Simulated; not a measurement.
**SiMo₃, one structure, two calculations**

Cell: an entry of the Crystallography Open Database (COD), whose atoms a relaxation with PBE at fixed cell left in place.

Space group Pm-3n (No. 223); a = 4.8930 Å.

```
site  Wyckoff  site symmetry       x       y       z
  Si       2a           m-3.  0.0000  0.0000  0.0000
  Mo       6c          -4m.2  0.2500  0.0000  0.5000
```

One atom of each set is listed.

First run. Computed with an electronic-structure code: DFT, PBE, plane waves and PAW, scalar-relativistic, 420 eV cutoff, Γ-centred 10×10×10 k-points, Fermi–Dirac smearing 0.05 eV.

```csv
site,V_zz (10²¹ V/m²),η
Mo,3.91,0.00
```

Second run. The same atoms and settings, except that the functional is r2SCAN and the cutoff is 500 eV.

Q: Given the first result, estimate the second.

A: 

```tsv
site	V_zz	η	change of V_zz
Mo	4.53	0.00	+0.62
```

The largest change of V_zz is on Mo, from 3.91 to 4.53. In per cent, |V_zz| changes by +16 on Mo (all sites that start above 2). Sites without a gradient aren't listed.

With no gap above 0.1 eV, as in a metal, the gradients can converge slowly in k. Without spin–orbit coupling (the program notes it for Mo) the gradients can shift by some per cent, and by up to a factor of two, as the program warns.

Of two timed runs behind this (inputs of 8 atoms), the shorter took 15 s of wall time and the longer 22 s, on one thread of Intel Xeon 6975P-C (Granite Rapids). Launch command: `dft run input.yaml --threads 1 --pin off --max-ram 3072MiB --backend cpu --events-out ev --progress --plain --runs-dir out`. The hosts were shared with other jobs. The program was a development build.
